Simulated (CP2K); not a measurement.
## ZrO2 in CP2K: the effect of functional

The system is ZrO2.

```
Zr O
1.0
     5.14870    0.00000    0.00000
     0.00000    5.20230    0.00000
    -0.84776    0.00000    5.25516
Zr O
4 8
Cartesian
  0.8210 2.3946 3.7259
  3.0560 4.9958 4.1568
  3.4799 2.8077 1.5293
  1.2449 0.2065 1.0983
  -0.3601 0.8766 4.4474
  4.2372 3.4777 3.4353
  4.6611 4.3257 0.8077
  0.0637 1.7246 1.8199
  1.4816 3.8710 5.1459
  2.3954 1.2699 2.7369
  2.8193 1.3313 0.1093
  1.9055 3.9324 2.5183
```

Alike in all runs:

| Quantity | Value |
| --- | --- |
| Program | CP2K 2026.2 |
| Task | atomic charges |
| Potentials or basis | POTENTIAL_UZH Zr GTH-PBE-q12, O GTH-PBE-q6; DZVP-MOLOPT-PBE-GTH basis |
| Density cutoff | 11565 eV |
| k mesh | 4 × 4 × 4 |
| Occupations | fermi-dirac, width 0.05 eV |
| Spin | no spin polarisation |

```tsv
functional	gap on the mesh (eV)	pressure (GPa)	largest force (eV/Å)
LDA	3.53	-2.0	0.15
PBEsol	?	?	?
BLYP	3.68	13.5	0.18
vdW-DF-cx	3.63	2.7	0.18
OLYP	3.77	6.2	0.20
TASK	4.85	16.3	0.19
```

**Question.** What does the run with functional PBEsol give?

**Answer.** gap on the mesh 3.58 eV; pressure 1.5 GPa; largest force 0.16 eV/Å.

Caveats: the potentials were made for another functional, which shifts forces and pressure; the basis of atomic orbitals isn't converged, which shifts pressures, moduli and gaps.

A k mesh can miss the band edges.

Runs at the PBE level aren't shown here.

Run times: 6 timed runs behind this (inputs of 12 atoms) needed 2.9 to 8.8 min of wall time each (median 3 min), on one thread of Arm Neoverse V2. Launch command: `OMP_NUM_THREADS=1 cp2k.psmp -i zro2_charges.inp -o zro2_charges.out`. The hosts were shared with other jobs.
